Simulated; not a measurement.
# CuO (P1): further runs

One crystal, CuO, is run at these levels: PBEsol+U, BLYP; tasks: band structure, single point, equation of state.

Everything below comes from runs of the program. Logs are shortened: lines on timing, memory, paths and dates and some standing lists are left out, and cuts for length are marked.

### Step 1. Starting point

The typed cell holds 2 atoms: a = 2.993 Å, b = 2.993 Å, c = 2.993 Å, α = 60.00°, β = 60.00°, γ = 60.00°.

The cell comes from a database or a generator and needn't be the stable form of this composition.

### Step 2. Band structure, PBEsol+U

input.yaml

```yaml
crystal:
  lattice:
    - [0.0, 2.11656, 2.11656]
    - [2.11656, 0.0, 2.11656]
    - [2.11656, 2.11656, 0.0]
  atoms:
    - { symbol: Cu, position: [0.02949772, 0.02810087, 0.90802599] }
    - { symbol: O, position: [0.47050228, 0.47189913, 0.59197401] }
hamiltonian:
  xc: pbesol
  pseudopotentials: { kind: paw }
  hubbard: { sites: [{ species: Cu, l: d, u_eff: 4.5 }] }
kpoints:
  mp_grid: { grid: [11, 11, 11] }
  band_path:
    path:
      - [[0.0, 0.0, 0.0], [0.5, 0.0, 0.5], [0.5, 0.25, 0.75], [0.375, 0.375, 0.75], [0.0, 0.0, 0.0], [0.5, 0.5, 0.5], [0.625, 0.25, 0.625], [0.5, 0.25, 0.75], [0.5, 0.5, 0.5], [0.375, 0.375, 0.75]]
      - [[0.625, 0.25, 0.625], [0.5, 0.0, 0.5]]
    npoints: 14
scf:
  occupations: { method: fermi_dirac, width: 0.05 }
  n_extra_bands: 6
output:
  forces: true
  stress: true
  eigenvalues: true
  fatbands: false
  write_density: true
  write_potential: true
  elf: true
  volumetric_format: npy
```

Potentials or basis: built-in PAW.

Started as:

```bash
> dft run input.yaml --threads 2 --pin off --max-ram 5632MiB --backend cpu --events-out ev --progress --plain --runs-dir out
```

The program printed:

```text
Warning: RAYON_NUM_THREADS=2 ignored (pool sized by the plan → 2); use --threads N
Cu: projections on atomic orbitals take those of the free atom [Ne] 3s2 3p6 3d10 4s1, of charge +0.00 (hamiltonian.pseudopotentials.projection_atoms); the dataset's partial waves leave at most 2.0e-6 of an orbital's norm unspanned inside its sphere
O: projections on atomic orbitals take those of the free atom [He] 2s2 2p4, of charge +0.00 (hamiltonian.pseudopotentials.projection_atoms); the dataset's partial waves leave at most 1.9e-8 of an orbital's norm unspanned inside its sphere
scf.n_extra_bands = 6 over 13 filled bands (N_el = 25.0): the run solves 19 bands
Engine: dft, aarch64-unknown-linux-gnu
Pseudopotentials: kind: paw
Pseudopotential: Cu, paw, valence charge 19, recommended cutoff 420 eV (normal), Cu.paw
Pseudopotential: O, paw, valence charge 6, recommended cutoff 420 eV (normal), O.paw
Functional definition: PBEsol
  exchange = pbesol_x
  correlation = pbesol_c
Crystal: 2 atoms, lattice volume = 18.964 Å³
Basis set: ecut = 420 eV, 339 PW (Γ), exchange–correlation on 48×48×48 points (8 copies of the dense FFT grid, shifted against one another)
Bands: 19, of which v1, the nominal top of the filled ones, is band 13 counted from 1 (12 counted from 0)
Symmetry: 1 space group operations
Space group: P1 (ITA 1), of the structure as read, at distance tolerance 2.7e-5 Å
k-points: 666 of 1331 (time reversal used)
Non-local potential: Cu, projectors of the file, l = 0: 3, l = 1: 2, l = 2: 3, l = 3: 1
Non-local potential: O, projectors of the file, l = 0: 2, l = 1: 2, l = 2: 1
PAW form: soft (Blöchl's): semilocal exchange-correlation on the pseudo side does not see the compensation charge
PAW frozen core: Cu, regenerated for the run's functional, and the local potential with it (the file was generated under x = pbe(κ = 0.804, μ = 0.2195149727645171), c = pbe(β = 0.06672455060314922))
PAW frozen core: O, regenerated for the run's functional, and the local potential with it (the file was generated under x = pbe(κ = 0.804, μ = 0.2195149727645171), c = pbe(β = 0.06672455060314922))
PAW one-centre angular grid: Cu, 590 points (default); XC on 64 Gauss nodes
PAW one-centre angular grid: O, 110 points (default); XC on 64 Gauss nodes
Initial density: superposition of atomic densities (chi_scale 0.1, normalization cell, long waves kept (reshape's long-wave potential 0.00 eV rms))
Initial wavefunctions: pseudopotential atomic-orbital guess
Functional: x = pbesol(κ = 0.804, μ = 0.12345679012345678), c = pbesol(β = 0.046)
SCF iter   1: F=—  HF=-7146.504149 eV  |F-HF|=—  |Δ(HF+E_count)|=         —  Δρ=8.54e-2  dr2=9.12e-1  ethr=3.10e-3  ⟨swp⟩=5.7  Hψ=54221  notcnv=0  defer=76
preconditioner: auto → none  [metal: Δε(μ)=0.001 eV  Ē_g=19.856 eV  σ=0.050 eV  W_gap=0.00  n_scr=8 (ndim 8)  ℏωp=35.2 eV  f_vac=0.000  D(μ)=2.63/eV (n_scr^D=50)  sad-step TF]
SCF iter   2: F=—  HF=-7146.501764 eV  |F-HF|=—  |Δ(HF+E_count)|=   2.39e-3  Δρ=6.47e-2  dr2=3.85e-1  ethr=3.10e-3  ⟨swp⟩=2.9  Hψ=25632  notcnv=0  defer=1006
SCF iter   3: F=—  HF=-7146.467949 eV  |F-HF|=—  |Δ(HF+E_count)|=   3.38e-2  Δρ=1.73e-2  dr2=1.29e-2  ethr=1.54e-3  ⟨swp⟩=2.0  Hψ=24367  notcnv=0  defer=1005
SCF iter   4: F=—  HF=-7146.526244 eV  |F-HF|=—  |Δ(HF+E_count)|=   5.83e-2  Δρ=1.66e-2  dr2=2.50e-2  ethr=5.14e-5  ⟨swp⟩=2.0  Hψ=21586  notcnv=0  defer=1005
SCF iter   5: F=—  HF=-7146.527232 eV  |F-HF|=—  |Δ(HF+E_count)|=   9.88e-4  Δρ=2.56e-3  dr2=5.22e-4  ethr=5.14e-5  ⟨swp⟩=2.0  Hψ=23691  notcnv=0  defer=1007
SCF iter   6: F=—  HF=-7146.527064 eV  |F-HF|=—  |Δ(HF+E_count)|=   1.69e-4  Δρ=1.93e-4  dr2=2.63e-6  ethr=2.09e-6  ⟨swp⟩=2.0  Hψ=18596  notcnv=0  defer=1007
SCF iter   7: F=—  HF=-7146.527061 eV  |F-HF|=—  |Δ(HF+E_count)|=   2.61e-6  Δρ=3.55e-5  dr2=1.39e-7  ethr=1.05e-8  ⟨swp⟩=2.1  Hψ=17539  notcnv=0  defer=1007
SCF iter   8: F=-7146.527061 eV  HF=-7146.527061 eV  |F-HF|=1.29e-9  |Δ(HF+E_count)|=   9.36e-8  Δρ=5.22e-6  dr2=2.44e-9  ethr=4.00e-10  ⟨swp⟩=11.0  Hψ=75960  notcnv=0
SCF 1 converged in 8 iterations: F = -7146.527061 eV  dr2 = 2.44e-9
NSCF: frozen V_eff on 142 k-points
SCF converged after 8 iterations
Free energy (F): -7146.527061 eV
Harris-Foulkes:  -7146.527061 eV  (|F-HF|=1.29e-9)
Internal energy: -7146.507026 eV  (E = F + TS)
E sigma→0 (E₀):  -7146.517044 eV
Entropy (-TS):   -0.020035 eV (-10.017 meV/atom)
Fermi energy:    12.249923 eV
--- Per-component energies (eV) ---
  E_band       = -411.539604
  E_kinetic    = 472.527333
  E_local      = -4667.698366  (includes V_loc(G=0)·N_el)
  E_nonlocal   = 448.839109
  E_hartree    = 2027.135482
  E_xc         = -160.156379
  E_vxc        = -206.655439  (∫ρ·V_xc dr)
  E_hubbard    = 0.977890  (on-site DFT+U / exact-exchange correction)
  E_vhub       = -19.462208  (the Hubbard potential's part of the band-sum identity)
  E_paw        = -1783.266433  (= ΣΔE_a)
  E_vpaw       = -493.365957  (= ΣTr[D̂ρ^β])
  E_aug_tail   = 0.002476  (compensation charges beyond the density's cutoff)
  E_ewald      = -3485.109627
  E_core_change = 0.241490  (= ΣΔE_core)
  E_smearing   = -0.020035  (= −TS)
  E_closure    = 0.000000  (closes the sum)
  Σ components = -7146.527061   (vs F -7146.527061, Δ=0.00e0)
--- Forces (eV/Å), atoms counted from 1 ---
  atom   1  Cu     0.70200223     0.64685411    -0.48165971
  atom   2  O     -0.70200832    -0.64686064     0.48166691
  max |Σ_I F_I| component: 7.20e-6 eV/Å
--- Stress (GPa, compression-positive) ---
       12.805489      -4.261715       3.553052
       -4.261715      11.965109       3.367462
        3.553053       3.367463       9.244835
  P = ⅓ Tr σ = 11.3385 GPa (113.385 kbar)
--- Band table (eV; the first three rows and the last of 666) ---
  k-point 0: bands = ["-98.3732", "-55.9755", "-55.9543", "-55.8321", "-6.9253", "7.4814", "7.5060", "7.8412", "8.8002", "8.8567", "11.7562", "12.0490", "12.0822", "14.2958", "29.7197", "30.9985", "31.1191", "31.6896", "34.7842"]
  k-point 1: bands = ["-98.3732", "-55.9757", "-55.9545", "-55.8334", "-6.8448", "7.3849", "7.4141", "7.6749", "8.8348", "8.8824", "11.2928", "12.1712", "12.2047", "14.9677", "28.1624", "30.7227", "30.8336", "32.6079", "34.1690"]
  k-point 2: bands = ["-98.3731", "-55.9762", "-55.9550", "-55.8369", "-6.6215", "7.1238", "7.1455", "7.2045", "8.9412", "8.9731", "10.6772", "12.4826", "12.5123", "16.2229", "25.9719", "29.7359", "29.8143", "33.0300", "34.0929"]
  k-point 665: bands = ["-98.3736", "-55.9886", "-55.9610", "-55.8362", "-5.7479", "4.9418", "6.8939", "7.8360", "9.1593", "9.2725", "10.0394", "11.9284", "12.4545", "19.7407", "21.8991", "26.3553", "28.7078", "33.6679", "36.4633"]
Occupation matrices written to <dir>
```

It took 25 s on 2 threads of Arm Neoverse V1, shared host; peak memory 0.58 GiB.

Results:

- Free energy: -7146.5271 eV
- Pressure: 11.3 GPa
- Largest force: 1.069 eV/Å
- Band gap on the k mesh: none (metal or under the smearing width)

Forces in eV/Å, atoms in the order of the input:
```
Cu   0.702  0.647 -0.482
O   -0.702 -0.647  0.482
```

Levels at the corners of the path, in eV from the Fermi level:
```csv
point,band 9,band 10,band 11,band 12,band 13,band 14,band 15,band 16,band 17,band 18
Γ,-3.45,-3.39,-0.49,-0.20,-0.17,2.05,17.47,18.75,18.87,19.44
X,-2.77,-2.72,-2.27,-1.49,-1.45,5.98,11.61,11.91,17.04,18.56
W,-2.79,-2.61,-2.24,-1.97,-0.48,7.97,11.37,11.46,14.68,22.58
K,-2.88,-2.71,-2.26,-1.24,-0.36,7.60,10.75,11.42,16.32,19.67
Γ,-3.45,-3.39,-0.49,-0.20,-0.17,2.05,17.47,18.75,18.87,19.44
L,-3.03,-2.95,-2.19,-0.23,0.52,7.05,9.78,15.34,15.75,20.46
U,-3.49,-2.84,-2.33,-1.85,-0.26,7.45,11.07,11.50,17.04,19.13
W,-2.79,-2.61,-2.24,-1.97,-0.48,7.97,11.37,11.46,14.68,22.58
L,-3.03,-2.95,-2.19,-0.23,0.52,7.05,9.78,15.34,15.75,20.46
K,-2.88,-2.71,-2.26,-1.24,-0.36,7.60,10.75,11.42,16.32,19.67
U,-3.49,-2.84,-2.33,-1.85,-0.26,7.45,11.07,11.50,17.04,19.13
X,-2.77,-2.72,-2.27,-1.49,-1.45,5.98,11.61,11.91,17.04,18.56
```

Eigenvalues of the final occupation matrices:
```csv
site,spin,trace,eigenvalues
site 1,1,4.76,0.89 0.89 0.99 0.99 0.99
```

Caveat: the pressure holds a Pulay correction of +0.8 GPa for the finite cutoff; an odd number of electrons without spin polarisation forces a metal; a magnetic or distorted state may lie lower; the run has no spin polarisation; U without spin polarisation on a metal has little footing; the PAW data sets come from PBE, with cores solved anew for the run's functional, which leaves a small shift of forces and pressure.

### Step 3. Single point, BLYP, 8.91 Å³/atom (volume scaled by 0.94)

input.yaml

```yaml
crystal:
  lattice:
    - [0.0, 2.0733527743, 2.0733527743]
    - [2.0733527743, 0.0, 2.0733527743]
    - [2.0733527743, 2.0733527743, 0.0]
  atoms:
    - { symbol: Cu, position: [0.02949772, 0.02810087, 0.90802599] }
    - { symbol: O, position: [0.47050228, 0.47189913, 0.59197401] }
hamiltonian:
  xc: blyp
  pseudopotentials: { kind: paw }
kpoints:
  mp_grid: { grid: [11, 11, 11] }
scf:
  occupations: { method: fermi_dirac, width: 0.05 }
output:
  forces: true
  stress: true
  eigenvalues: true
```

Potentials or basis: built-in PAW.

Started as:

```bash
> dft run input.yaml --threads 2 --pin off --max-ram 5632MiB --backend cpu --events-out ev --progress --plain --runs-dir out
```

It took 13 s on 2 threads of Arm Neoverse V1, shared host; peak memory 0.5 GiB.

It converged, with:

| Quantity | Value |
| --- | --- |
| Free energy | -7201.2950 eV |
| Pressure | 43.5 GPa |
| Largest force | 1.487 eV/Å |
| Band gap on the k mesh | none (metal or under the smearing width) |

Caveat: the pressure holds a Pulay correction of +0.9 GPa for the finite cutoff; an odd number of electrons without spin polarisation forces a metal; a magnetic or distorted state may lie lower; the run has no spin polarisation; semilocal functionals often make such compounds metallic where correlation or magnetic order opens a gap, which also shifts bond lengths; the PAW data sets come from PBE, with cores solved anew for the run's functional, which leaves a small shift of forces and pressure.

### Step 4. Single point, BLYP, 9.10 Å³/atom (volume scaled by 0.96)

Changes to input.yaml since step 3:

```diff
@@ -2,5 +2,5 @@
   lattice:
-    - [0.0, 2.0733527743, 2.0733527743]
-    - [2.0733527743, 0.0, 2.0733527743]
-    - [2.0733527743, 2.0733527743, 0.0]
+    - [0.0, 2.0879543312, 2.0879543312]
+    - [2.0879543312, 0.0, 2.0879543312]
+    - [2.0879543312, 2.0879543312, 0.0]
   atoms:
```

Started as:

```bash
> dft run input.yaml --threads 2 --pin off --max-ram 5632MiB --backend cpu --events-out ev --progress --plain --runs-dir out
```

Wall time 12 s (2 threads of Arm Neoverse V1, shared host); peak memory 0.5 GiB.

Results (log left out):

```yaml
Free_energy: -7201.3903 eV
Pressure: 37.1 GPa
Largest_force: 1.312 eV/Å
Band_gap_on_the_k_mesh: none (metal or under the smearing width)
```

Caveat: the pressure holds a Pulay correction of +0.9 GPa for the finite cutoff; an odd number of electrons without spin polarisation forces a metal; a magnetic or distorted state may lie lower; the run has no spin polarisation; semilocal functionals often make such compounds metallic where correlation or magnetic order opens a gap, which also shifts bond lengths; the PAW data sets come from PBE, with cores solved anew for the run's functional, which leaves a small shift of forces and pressure.

### Step 5. Single point, BLYP, 9.29 Å³/atom (volume scaled by 0.98)

Changes to input.yaml since step 4:

```diff
@@ -2,5 +2,5 @@
   lattice:
-    - [0.0, 2.0879543312, 2.0879543312]
-    - [2.0879543312, 0.0, 2.0879543312]
-    - [2.0879543312, 2.0879543312, 0.0]
+    - [0.0, 2.1023544713, 2.1023544713]
+    - [2.1023544713, 0.0, 2.1023544713]
+    - [2.1023544713, 2.1023544713, 0.0]
   atoms:
@@ -19 +19,5 @@
   eigenvalues: true
+  write_density: true
+  write_potential: true
+  elf: true
+  volumetric_format: npy
```

Started as:

```bash
> dft run input.yaml --threads 2 --pin off --max-ram 5632MiB --backend cpu --events-out ev --progress --plain --runs-dir out
```

Wall time 18 s (2 threads of Arm Neoverse V1, shared host); peak memory 0.52 GiB.

The run converged. Its results:

```yaml
Free_energy: -7201.4711 eV
Pressure: 31.3 GPa
Largest_force: 1.149 eV/Å
Band_gap_on_the_k_mesh: none (metal or under the smearing width)
```

Caveat: the pressure holds a Pulay correction of +0.9 GPa for the finite cutoff; an odd number of electrons without spin polarisation forces a metal; a magnetic or distorted state may lie lower; the run has no spin polarisation; semilocal functionals often make such compounds metallic where correlation or magnetic order opens a gap, which also shifts bond lengths; the PAW data sets come from PBE, with cores solved anew for the run's functional, which leaves a small shift of forces and pressure.

### Step 6. Single point, BLYP, 9.48 Å³/atom

input.yaml

```yaml
crystal:
  lattice:
    - [0.0, 2.11656, 2.11656]
    - [2.11656, 0.0, 2.11656]
    - [2.11656, 2.11656, 0.0]
  atoms:
    - { symbol: Cu, position: [0.02949772, 0.02810087, 0.90802599] }
    - { symbol: O, position: [0.47050228, 0.47189913, 0.59197401] }
hamiltonian:
  xc: blyp
  pseudopotentials: { kind: paw }
kpoints:
  mp_grid: { grid: [11, 11, 11] }
scf:
  occupations: { method: fermi_dirac, width: 0.05 }
output:
  forces: true
  stress: true
  eigenvalues: true
```

Potentials or basis: built-in PAW.

Started as:

```bash
> dft run input.yaml --threads 2 --pin off --max-ram 5632MiB --backend cpu --events-out ev --progress --plain --runs-dir out
```

Wall time 12 s (2 threads of Arm Neoverse V1, shared host); peak memory 0.52 GiB.

It converged, with:

```yaml
Free_energy: -7201.5387 eV
Pressure: 26.0 GPa
Largest_force: 0.999 eV/Å
Band_gap_on_the_k_mesh: none (metal or under the smearing width)
```

Caveat: the pressure holds a Pulay correction of +0.9 GPa for the finite cutoff; an odd number of electrons without spin polarisation forces a metal; a magnetic or distorted state may lie lower; the run has no spin polarisation; semilocal functionals often make such compounds metallic where correlation or magnetic order opens a gap, which also shifts bond lengths; the PAW data sets come from PBE, with cores solved anew for the run's functional, which leaves a small shift of forces and pressure.

### Step 7. Single point, BLYP, 9.67 Å³/atom (volume scaled by 1.02)

Changes to input.yaml since step 6:

```diff
@@ -2,5 +2,5 @@
   lattice:
-    - [0.0, 2.11656, 2.11656]
-    - [2.11656, 0.0, 2.11656]
-    - [2.11656, 2.11656, 0.0]
+    - [0.0, 2.1305773621, 2.1305773621]
+    - [2.1305773621, 0.0, 2.1305773621]
+    - [2.1305773621, 2.1305773621, 0.0]
   atoms:
@@ -19 +19,5 @@
   eigenvalues: true
+  write_density: true
+  write_potential: true
+  elf: true
+  volumetric_format: npy
```

Started as:

```bash
> dft run input.yaml --threads 2 --pin off --max-ram 5632MiB --backend cpu --events-out ev --progress --plain --runs-dir out
```

Run time: 19 s. Hardware: 2 threads of Arm Neoverse V1, shared host; peak memory 0.53 GiB.

Results (log left out):

```
Free energy            : -7201.5948 eV
Pressure               : 21.3 GPa
Largest force          : 0.859 eV/Å
Band gap on the k mesh : none (metal or under the smearing width)
```

Caveat: the pressure holds a Pulay correction of +0.9 GPa for the finite cutoff; an odd number of electrons without spin polarisation forces a metal; a magnetic or distorted state may lie lower; the run has no spin polarisation; semilocal functionals often make such compounds metallic where correlation or magnetic order opens a gap, which also shifts bond lengths; the PAW data sets come from PBE, with cores solved anew for the run's functional, which leaves a small shift of forces and pressure.

### Step 8. Single point, BLYP, 9.86 Å³/atom (volume scaled by 1.04)

input.yaml

```yaml
crystal:
  lattice:
    - [0.0, 2.1444126677, 2.1444126677]
    - [2.1444126677, 0.0, 2.1444126677]
    - [2.1444126677, 2.1444126677, 0.0]
  atoms:
    - { symbol: Cu, position: [0.02949772, 0.02810087, 0.90802599] }
    - { symbol: O, position: [0.47050228, 0.47189913, 0.59197401] }
hamiltonian:
  xc: blyp
  pseudopotentials: { kind: paw }
kpoints:
  mp_grid: { grid: [11, 11, 11] }
scf:
  occupations: { method: fermi_dirac, width: 0.05 }
output:
  forces: true
  stress: true
  eigenvalues: true
```

Started as:

```bash
> dft run input.yaml --threads 2 --pin off --max-ram 5632MiB --backend cpu --events-out ev --progress --plain --runs-dir out
```

Run time: 12 s. Hardware: 2 threads of Arm Neoverse V1, shared host; peak memory 0.52 GiB.

Results (log left out):

```yaml
Free_energy: -7201.6401 eV
Pressure: 17.0 GPa
Largest_force: 0.729 eV/Å
Band_gap_on_the_k_mesh: none (metal or under the smearing width)
```

Caveat: the pressure holds a Pulay correction of +0.9 GPa for the finite cutoff; an odd number of electrons without spin polarisation forces a metal; a magnetic or distorted state may lie lower; the run has no spin polarisation; semilocal functionals often make such compounds metallic where correlation or magnetic order opens a gap, which also shifts bond lengths; the PAW data sets come from PBE, with cores solved anew for the run's functional, which leaves a small shift of forces and pressure.

### Step 9. Single point, BLYP, 10.05 Å³/atom (volume scaled by 1.06)

Changes to input.yaml since step 8:

```diff
@@ -2,5 +2,5 @@
   lattice:
-    - [0.0, 2.1444126677, 2.1444126677]
-    - [2.1444126677, 0.0, 2.1444126677]
-    - [2.1444126677, 2.1444126677, 0.0]
+    - [0.0, 2.1580717154, 2.1580717154]
+    - [2.1580717154, 0.0, 2.1580717154]
+    - [2.1580717154, 2.1580717154, 0.0]
   atoms:
```

Potentials or basis: built-in PAW.

Started as:

```bash
> dft run input.yaml --threads 2 --pin off --max-ram 5632MiB --backend cpu --events-out ev --progress --plain --runs-dir out
```

Wall time 14 s (2 threads of Arm Neoverse V1, shared host); peak memory 0.53 GiB.

It converged, with:

| Quantity | Value |
| --- | --- |
| Free energy | -7201.6758 eV |
| Pressure | 13.2 GPa |
| Largest force | 0.609 eV/Å |
| Band gap on the k mesh | none (metal or under the smearing width) |

Caveat: the pressure holds a Pulay correction of +0.9 GPa for the finite cutoff; an odd number of electrons without spin polarisation forces a metal; a magnetic or distorted state may lie lower; the run has no spin polarisation; semilocal functionals often make such compounds metallic where correlation or magnetic order opens a gap, which also shifts bond lengths; the PAW data sets come from PBE, with cores solved anew for the run's functional, which leaves a small shift of forces and pressure.

### Step 10. Equation of state, BLYP

This step only gathers the single runs of the series.

What came out:

```yaml
Equilibrium_volume: "10.89 Å³/atom (rough: see the caveat)"
Bulk_modulus_at_fixed_shape_and_positions: 137 GPa (rough)
```

Energy against volume, from the lowest point:
```csv
volume (Å³/atom),energy (meV/atom)
8.913,190.41
9.103,142.77
9.292,102.38
9.482,68.57
9.671,40.49
9.861,17.85
10.051,0.00
```

Caveat: the potentials were made for another functional, which shifts forces and pressure; the minimum lies near or beyond the end of the volumes run; the cell was scaled at fixed shape and fractional positions, which overstates the stiffness of a crystal with free parameters, most of all of layers and chains; the run has no spin polarisation.
